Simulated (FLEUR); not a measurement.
Runs of FLEUR MaX-R8.1 (later development tree) on AlNi. It takes space group Pm-3m (No. 221, cubic). The conventional cell has a = 2.881 Å, b = 2.881 Å, c = 2.881 Å, α = 90.00°, β = 90.00°, γ = 90.00°. Ni (site symmetry m-3m) is surrounded by 8 Al at 2.50 Å. Al (site symmetry m-3m) is surrounded by 8 Ni at 2.50 Å. 

```csv
task,level,spin,k mesh,gmax,muffin-tin radii,lnonsphr,max iterations,mixing factor,kmax,mesh quality,gap on the mesh (eV),moment (μB),V0 of scaled cells (Å³/atom),B0 (GPa)
equation of state,AM05,"collinear, program default start",9 × 9 × 9,15.3 1/bohr,"Ni 2.25, Al 1.99 bohr",-,-,-,4.92 1/bohr,not flagged,-,-,11.71,172
equation of state,r2SCAN,"collinear, program default start",9 × 9 × 9,15.3 1/bohr,"Ni 2.25, Al 1.99 bohr","Ni 9, Al 8",-,-,4.92 1/bohr,not flagged,-,-,11.74,(a)
band structure,WC,"collinear, ferromagnetic start",9 × 9 × 9,14.8 1/bohr,"Ni 2.32, Al 2.05 bohr",-,60,0.05,4.78 1/bohr,not flagged,-,0.00,-,-
equation of state,PBE,"collinear, program default start",9 × 9 × 9,15.3 1/bohr,"Ni 2.25, Al 1.99 bohr",-,-,-,4.92 1/bohr,not flagged,-,-,(b),160
single point,PBE,"collinear, ferromagnetic start",4 × 4 × 4,14.8 1/bohr,"Ni 2.32, Al 2.05 bohr","Ni 9, Al 8",60,0.05,4.78 1/bohr,coarse,none,0.00,-,-
band structure,PBEsol,"collinear, ferromagnetic start",9 × 9 × 9,14.8 1/bohr,"Ni 2.32, Al 2.05 bohr","Ni 9, Al 8",60,0.05,4.78 1/bohr,not flagged,-,0.00,-,-
single point,PBE,"collinear, ferromagnetic start",9 × 9 × 9,15.3 1/bohr,"Ni 2.25, Al 1.99 bohr",-,60,0.05,4.92 1/bohr,not flagged,none,0.00,-,-
equation of state,LDA,"collinear, program default start",9 × 9 × 9,15.3 1/bohr,"Ni 2.25, Al 1.99 bohr","Ni 9, Al 8",-,-,4.92 1/bohr,not flagged,-,-,11.34,187
single point,PBEsol,"collinear, ferromagnetic start",9 × 9 × 9,15.3 1/bohr,"Ni 2.25, Al 1.99 bohr","Ni 9, Al 8",60,0.05,4.92 1/bohr,not flagged,none,0.00,-,-
band structure,LDA,"collinear, ferromagnetic start",9 × 9 × 9,14.8 1/bohr,"Ni 2.32, Al 2.05 bohr","Ni 9, Al 8",60,0.05,4.78 1/bohr,not flagged,-,0.00,-,-
band structure,SCAN,"collinear, ferromagnetic start",9 × 9 × 9,14.8 1/bohr,"Ni 2.32, Al 2.05 bohr",-,60,0.05,4.78 1/bohr,not flagged,-,0.00,-,-
band structure,r2SCAN,"collinear, ferromagnetic start",9 × 9 × 9,14.8 1/bohr,"Ni 2.32, Al 2.05 bohr","Ni 9, Al 8",80,0.05,4.78 1/bohr,not flagged,-,0.00,-,-
```

Alike in all rows: potentials or basis all-electron, FLAPW; cell as given; smearing fermi-dirac 0.05 eV.

Estimate the missing entries.

(a) 176; (b) 12.10.

Caveats: some runs use coarse meshes; the meta-GGA is that of a development version, with a GGA for the radial functions and cores and without core tails (some runs).

A k mesh can miss the band edges.

A gap of «none» marks a metal or a gap under the smearing width.

Not every run made on this cell is shown here.

Wall times with 2 atoms in the input, where recorded: PBEsol band structure, 79 s on one thread; PBE single point (2 runs), 24 s to 2.3 min each on 1 to 2 threads; LDA band structure, 1.7 min on one thread; r2SCAN band structure, 1.8 min on one thread; WC band structure, 2 min on one thread; PBEsol single point, 2.3 min on one thread; SCAN band structure, 2.7 min on one thread. They ran on various AMD EPYC, Arm Neoverse and Intel Xeon processors. Launch command of the longest: `inpgen -f crystal.txt -profile fastHighL; fleur_MPI; fleur_MPI (bands)`. The times give a sense of scale, and aren't a controlled comparison. The hosts were shared, so the times are rough.
